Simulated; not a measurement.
Molecular dynamics on a 1×1×1 supercell (4 atoms) of RbLaS₂ (R-3m), relaxed with r2SCAN. Forces come from r2SCAN: constant energy and volume (NVE), velocities drawn at 1300 K, steps of 2 fs. Computed, non-magnetic; the trajectory is short and the cell small, so nothing here is a converged average.

```yaml
crystal:
  lattice:
    - [2.1578729616, 1.2458485353, 7.6598450468]
    - [-2.1578729616, 1.2458485353, 7.6598450468]
    - [0.0, -2.4916970705, 7.6598450468]
  atoms:
    - { symbol: Rb, position: [0.0, 0.0, 0.0] }
    - { symbol: La, position: [0.5, 0.5, 0.5] }
    - { symbol: S, position: [0.2330588998, 0.2330588998, 0.2330588998] }
    - { symbol: S, position: [0.7669411002, 0.7669411002, 0.7669411002] }
kpoints:
  mp_grid: { grid: [4, 4, 4] }
hamiltonian:
  xc: r2scan
scf:
  occupations: { method: fermi_dirac, width: 0.112 }
md:
  ensemble: nve
  temperature: 1300
  timestep: 2.0
  n_steps: 20
  initial_velocities: maxwell_boltzmann
  seed: 6703
```

Run as `dft run input.yaml --threads 4 --pin off --max-ram 3686MiB --backend cpu --events-out ev --progress --plain --runs-dir out`.

**Question.** It ran on 4 threads of Arm Neoverse N1, with other jobs on the host. About how long did it take, and how much host memory at the peak?

**Answer.** About 2.7 min, with a peak of 0.71 GiB.

**Question.** How do temperature and energy develop?

**Answer.** The temperature goes from 1300 K to 162 K in 40 fs. The atoms start on their lattice sites with kinetic energy alone, so much of it first passes into potential energy. The conserved energy stays within 0.12 meV an atom. By the last step the atoms have moved 0.22 Å in the root mean square, the drift of the whole cell taken out, 0.32 Å at most.
```csv
step,t (fs),T (K),free energy F from step 0 (meV/atom),kinetic energy (meV/atom),largest force (eV/Å)
0,0,1300,0.0,126.0,0.01
1,2,1295,0.5,125.5,0.09
2,4,1279,2.0,124.0,0.17
3,6,1254,4.5,121.5,0.25
4,8,1218,7.9,118.1,0.34
5,10,1174,12.2,113.8,0.42
6,12,1122,17.3,108.7,0.50
7,14,1062,23.1,103.0,0.58
8,16,996,29.5,96.6,0.66
9,18,925,36.4,89.7,0.73
10,20,851,43.6,82.5,0.81
11,22,773,51.1,75.0,0.88
12,24,694,58.8,67.3,0.95
13,26,615,66.5,59.6,1.01
14,28,537,74.0,52.1,1.07
15,30,461,81.4,44.7,1.13
16,32,389,88.4,37.8,1.18
17,34,322,94.9,31.3,1.23
18,36,261,100.8,25.3,1.28
19,38,207,106.0,20.1,1.31
20,40,162,110.5,15.7,1.35
```

Positions (Å) and forces (eV/Å) at step 20:
```
Rb  -0.099  -0.041  -0.131     0.511   0.221   0.851
La   0.015   0.033  11.567     0.221  -0.130  -0.963
S    0.245   0.207   5.421    -0.921  -0.964  -0.189
S   -0.043  -0.242  17.573     0.188   0.873   0.301
```
